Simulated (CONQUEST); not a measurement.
# HgSe (F-43m) in CONQUEST: notebook

Aim: see how the results for HgSe move with the level of theory and the settings. Levels: PBE, LDA. Tasks: equation of state.

Program: CONQUEST 1.3. These are calculated values, not measurements. Logs are shortened: lines on timing, memory, paths and dates and some standing lists are left out, and cuts for length are marked.

**Measured values to compare with.**

“The pseudo-binary mercury chalcogenide alloy HgSe0.7S0.3 at high pressure: a mechanism of the zinc blende/cinnabar reconstructive phase transition”, 2002, arxiv:cond-mat/0209548 quotes, for a bulk crystal of HgSe: bulk modulus 51.6 ± 0.2 GPa.

The results are compared with them further down.

## Step 1: The crystal as given

Symmetry: F-43m, No. 216, cubic system. The conventional cell has a = 6.078 Å, b = 6.078 Å, c = 6.078 Å, α = 90.00°, β = 90.00°, γ = 90.00°. Around Hg (site symmetry -43m) lie 4 Se at 2.63 Å. Around Se (site symmetry -43m) lie 4 Hg at 2.63 Å.

## Step 2: Equation of state, PBE, 26.38 Å³/atom (volume scaled by 0.94)

Contents of Conquest_input:

```
IO.Title HgSe
IO.Coordinates coords.dat
IO.FractionalAtomicCoords T
IO.Iprint 2
IO.Iprint_init 1
General.NumberOfSpecies 2
General.PseudopotentialType hamann
AtomMove.TypeOfRun static
AtomMove.FullStress T
Grid.PointsAlongX 48
Grid.PointsAlongY 48
Grid.PointsAlongZ 60
DM.SolutionMethod diagon
Diag.MPMesh T
Diag.GammaCentred T
Diag.MPMeshX 6
Diag.MPMeshY 6
Diag.MPMeshZ 5
Diag.kT 0.00183747
minE.SCTolerance 1e-6
SC.MaxIters 100
IO.AtomChargeOutput T
%block ChemicalSpeciesLabel
1 200.590 Hg
2 78.960 Se
%endblock
```

Contents of coords.dat:

```
    7.9558609272     0.0000000000     0.0000000000
    0.0000000000     7.9558609272     0.0000000000
    0.0000000000     0.0000000000    11.2512864238
4
  0.0000000000   0.0000000000   0.0000000000 1 T T T
  0.5000000000   0.5000000000   0.5000000000 1 T T T
  0.0000000000   0.5000000000   0.2500000000 2 T T T
  0.5000000000   0.0000000000   0.7500000000 2 T T T
```

Potentials or basis: PseudoDojo NC PBE, SZ, grid of 48 × 48 × 60 points.

Launch:

```console
$ Conquest
```

Output:

```text
Simulation cell dimensions:     7.9559 a0 x     7.9559 a0 x    11.2513 a0

      Atomic coordinates (a0)
         Atom         X         Y         Z  Species
            1    0.0000    0.0000    0.0000        1
            2    3.9779    3.9779    5.6256        1
            3    0.0000    3.9779    2.8128        2
            4    3.9779    0.0000    8.4385        2

         Monkhorst-Pack mesh:   6 x   6 x   5 gamma-centred
        This calculation includes non-local pseudopotentials,
         with a maximum core radius of      6.61936088

    Job title: HgSe
    Job to be run: static calculation

[... 5 lines left out ...]
      Using Fermi-Dirac smearing

    Integration grid size:     48 x   48 x   60

    Integration grid spacing:  0.166 a0 x 0.166 a0 x 0.188 a0

    Number of species:  2
    --------------------------------------------------------
    |   #  mass (au)  Charge (e)  SF Rad (a0)  NSF  Label  |
    --------------------------------------------------------
    |   1    200.590      20.000        6.938   10  Hg     |
    |   2     78.960      16.000        6.563    9  Se     |
    --------------------------------------------------------
          SCF tolerance:                 0.00000100
          SCF iterations:               100

    The functional used will be GGA PBE96

           radial cut-off to be used is taken to be max PAO cut-off radius for this species:    6.619361

           greatest ang. mom. for making density from PAOs:  2

           radial cut-off to be used is taken to be max PAO cut-off radius for this species:    6.366323

           greatest ang. mom. for making density from PAOs:  2
    Minimum blocs/proc is     2160. Maximum blocs/proc is     2160
    set_atom_dens: In set_atomic_density, electrons :      72.000000000000
 matrix_size & matrix_size_padH =           38          38

    Screened ion int: energy:    -448.666642050055 Ha

    new_SC_potl: Starting.  Tolerance:  0.10000E-05

    PulayMixSC: Starting Pulay mixing, A_up =  0.500 A_dn =  0.500
    PulayMixSC: Spin non-polarised calculation.
          Harris-Foulkes Energy            :      -575.526223548913094 Ha
          GroundState Energy (E-(1/2)TS)   :      -575.526252336854327 Ha
          Free Energy (E-TS)               :      -575.526281124795560 Ha
          DFT Total Energy                 :      -575.428891996808488 Ha
          Total number of electrons        :        72.000000000001236
    PulayMixSC: Pulay iteration     1 residual:              0.16678E-02
          Harris-Foulkes Energy            :      -575.463485884750185 Ha
          GroundState Energy (E-(1/2)TS)   :      -575.463514420277420 Ha
          Free Energy (E-TS)               :      -575.463542955804769 Ha
          DFT Total Energy                 :      -575.455159485774516 Ha
          Total number of electrons        :        72.000022990170578
    PulayMixSC: Pulay iteration     2 residual:              0.54365E-03
          Harris-Foulkes Energy            :      -575.457402249785105 Ha
          GroundState Energy (E-(1/2)TS)   :      -575.457430669673954 Ha
          Free Energy (E-TS)               :      -575.457459089562690 Ha
          DFT Total Energy                 :      -575.457343865472012 Ha
          Total number of electrons        :        72.000041711116040
    PulayMixSC: Pulay iteration     3 residual:              0.70361E-04
          Harris-Foulkes Energy            :      -575.457348506658491 Ha
          GroundState Energy (E-(1/2)TS)   :      -575.457376883731627 Ha
          Free Energy (E-TS)               :      -575.457405260804762 Ha
          DFT Total Energy                 :      -575.457345785145662 Ha
          Total number of electrons        :        72.000048532077216
    PulayMixSC: Pulay iteration     4 residual:              0.85734E-05
          Harris-Foulkes Energy            :      -575.457346298946618 Ha
          GroundState Energy (E-(1/2)TS)   :      -575.457374680461839 Ha
          Free Energy (E-TS)               :      -575.457403061976947 Ha
          DFT Total Energy                 :      -575.457346297698109 Ha
          Total number of electrons        :        72.000048116265106
    PulayMixSC: Pulay iteration     5 residual:              0.36585E-06
    PulayMixSC: Reached SCF tolerance of  0.36585E-06 after      5 iterations
      | Number of electrons      =        72.000048
      |* band energy as 2Tr[K.H] =       -96.286510229780220 Ha
      |  screened ion-ion energy =      -448.666642050055486 Ha
      |  Ha correction           =        -1.534108108191772 Ha
      |  XC correction           =       -28.970092023551672 Ha
      | GS Energy as E-(1/2)TS   =      -575.457374680461839 Ha
      | Free Energy as E-TS      =      -575.457403061976947 Ha
      |* Harris-Foulkes energy   =      -575.457346298946618 Ha
      |* DFT total energy        =      -575.457346297698109 Ha
      |  estimated accuracy      =        -0.000000001248509 Ha

    force: Forces on atoms (Ha/a0)
    force:  Atom   X              Y              Z
    force:     1  -0.0000000000   0.0000000000   0.0000000000
    force:     2  -0.0000000000  -0.0000000000  -0.0000000000
    force:     3  -0.0000000000  -0.0000000000  -0.0000000000
    force:     4  -0.0000000000  -0.0000000000   0.0000000000

    force: Maximum force :        0.00000000(Ha/a0) on atom         4 in z direction
    force: Force Residual:        0.00000000 Ha/a0
    force: Total stress:        -21.36493384     0.00000000     0.00000000 GPa
                             0.00000000   -21.36493384    -0.00000000
                            -0.00000000     0.00000000   -21.35531890
    force: Average pressure:     21.36172886 GPa

    force: Finished force
    get_E_and_F: Change in energy during last step of electronic optimisation:  0.22077E-05

    BIBLIOGRAPHY: Please consider citing the following references in the conquest.bib file

    CONQUEST:         Bowler2002pt, Miyazaki2004, Nakata2020
    Basis:            Bowler2019
    DM:               Bowler:2006xr
    Pseudopotentials: Hamann2013, Bowler2019
    XC functional:    Perdew1996
```

It took 19 s on 1 thread of AMD EPYC 7R43 (Zen 3), shared host; peak memory 0.4 GiB.

Results:

* Free energy: -15658.9937 eV
* Pressure: 21.4 GPa
* Band gap on the k mesh: none (metal or under the smearing width)
* Mulliken charges: Hg +0.80; Se -0.80 e

Caveat: the atomic basis is small; Mulliken charges move with the basis; the basis of atomic orbitals isn't converged, which shifts pressures, moduli and gaps.

## Step 3: Equation of state, PBE, 26.94 Å³/atom (volume scaled by 0.96)

Conquest_input is that of step 2.

Contents of coords.dat:

```
    8.0118899628     0.0000000000     0.0000000000
    0.0000000000     8.0118899628     0.0000000000
    0.0000000000     0.0000000000    11.3305234458
4
  0.0000000000   0.0000000000   0.0000000000 1 T T T
  0.5000000000   0.5000000000   0.5000000000 1 T T T
  0.0000000000   0.5000000000   0.2500000000 2 T T T
  0.5000000000   0.0000000000   0.7500000000 2 T T T
```

Potentials or basis: PseudoDojo NC PBE, SZ, grid of 48 × 48 × 60 points.

Launch:

```console
$ Conquest
```

Run time: 20 s. Hardware: 1 thread of AMD EPYC 7R43 (Zen 3), shared host; peak memory 0.4 GiB.

Results (log left out):

| Property | Result |
| --- | --- |
| Free energy | -15659.2760 eV |
| Pressure | 19.0 GPa |
| Band gap on the k mesh | none (metal or under the smearing width) |
| Mulliken charges | Hg +0.79; Se -0.79 e |

Caveat: the atomic basis is small; Mulliken charges move with the basis; the basis of atomic orbitals isn't converged, which shifts pressures, moduli and gaps.

## Step 4: Equation of state, PBE, 27.51 Å³/atom (volume scaled by 0.98)

Conquest_input is that of step 3.

Contents of coords.dat:

```
    8.0671461224     0.0000000000     0.0000000000
    0.0000000000     8.0671461224     0.0000000000
    0.0000000000     0.0000000000    11.4086674562
4
  0.0000000000   0.0000000000   0.0000000000 1 T T T
  0.5000000000   0.5000000000   0.5000000000 1 T T T
  0.0000000000   0.5000000000   0.2500000000 2 T T T
  0.5000000000   0.0000000000   0.7500000000 2 T T T
```

Launch:

```console
$ Conquest
```

Wall time 17 s (1 thread of AMD EPYC 7R43 (Zen 3), shared host); peak memory 0.38 GiB.

It converged, with:

```
Free energy            : -15659.5265 eV
Pressure               : 16.8 GPa
Band gap on the k mesh : none (metal or under the smearing width)
Mulliken charges       : Hg +0.77; Se -0.77 e
```

Caveat: the atomic basis is small; Mulliken charges move with the basis; the basis of atomic orbitals isn't converged, which shifts pressures, moduli and gaps.

## Step 5: Equation of state, PBE, 28.07 Å³/atom

Conquest_input is that of step 4.

Contents of coords.dat:

```
    8.1216555200     0.0000000000     0.0000000000
    0.0000000000     8.1216555200     0.0000000000
    0.0000000000     0.0000000000    11.4857553855
4
  0.0000000000   0.0000000000   0.0000000000 1 T T T
  0.5000000000   0.5000000000   0.5000000000 1 T T T
  0.0000000000   0.5000000000   0.2500000000 2 T T T
  0.5000000000   0.0000000000   0.7500000000 2 T T T
```

Launch:

```console
$ Conquest
```

It took 17 s on 1 thread of AMD EPYC 7R43 (Zen 3), shared host; peak memory 0.38 GiB.

Results (log left out):

| Property | Result |
| --- | --- |
| Free energy | -15659.7489 eV |
| Pressure | 14.9 GPa |
| Band gap on the k mesh | none (metal or under the smearing width) |
| Mulliken charges | Hg +0.76; Se -0.76 e |

Caveat: the atomic basis is small; Mulliken charges move with the basis; the basis of atomic orbitals isn't converged, which shifts pressures, moduli and gaps.

(Continued in part 2 of 2.)
